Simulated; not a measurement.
Computed with an electronic-structure code, DFT PBE, scalar-relativistic, plane waves, PAW. All cells share a 420 eV cutoff and Γ-centred k meshes spaced at most about 0.3 Å⁻¹ (2π included). No spin polarisation.

These are static total energies at zero pressure.

Two relaxed structures of SnS₂:

A.

```
Sn S
1.0
     3.70248    0.00000    0.00000
    -1.85124    3.20644    0.00000
     0.00000    0.00000   13.97135
Sn S
2 4
Direct
  0.33333 0.66667 0.62500
  0.66667 0.33333 0.12500
  0.66667 0.33333 0.73079
  0.33333 0.66667 0.23079
  0.00000 0.00000 0.01921
  0.00000 0.00000 0.51921
```

B.

```
Sn S
1.0
     0.00000    5.27515    5.27515
     5.27515    0.00000    5.27515
     5.27515    5.27515    0.00000
Sn S
4 8
Cartesian
  6.5939 3.9564 3.9564
  3.9564 6.5939 3.9564
  3.9564 3.9564 6.5939
  6.5939 6.5939 6.5939
  3.9918 6.5586 6.5586
  6.5586 3.9918 6.5586
  6.5586 6.5586 3.9918
  3.9918 3.9918 3.9918
  9.1961 6.6293 6.6293
  6.6293 9.1961 6.6293
  6.6293 6.6293 9.1961
  9.1961 9.1961 9.1961
```

Task: Which form is favoured at zero pressure, and by what margin per atom?

Result: A is lower, by 10 meV/atom. A has space group P6_3mc (No. 186), 27.6 Å³/atom and a gap of 1.51 eV on its mesh; B has space group Fd-3m (No. 227), 24.5 Å³/atom and a gap of 1.20 eV. Counting S atoms around Sn (those within 1.25 times the shortest such distance or 1.15 times the sum of covalent radii), A and B both have Sn 6. Origin: A and B, each reached from a Materials Project cell. The lowest form computed isn't among them: it has the cadmium iodide type, space group P-3m1 (No. 164), 27.5 Å³/atom, is reached from a Materials Project cell and lies under 1 meV/atom below the best shown.

No dispersion correction is applied, so the spacing and binding between layers, chains or molecules are poorly described (P6_3mc), and this can change margins and order among such cells. Kohn–Sham gaps at this level usually fall short of measured ones. Some types were kept out of the candidates beforehand, so the set may lack a known form.
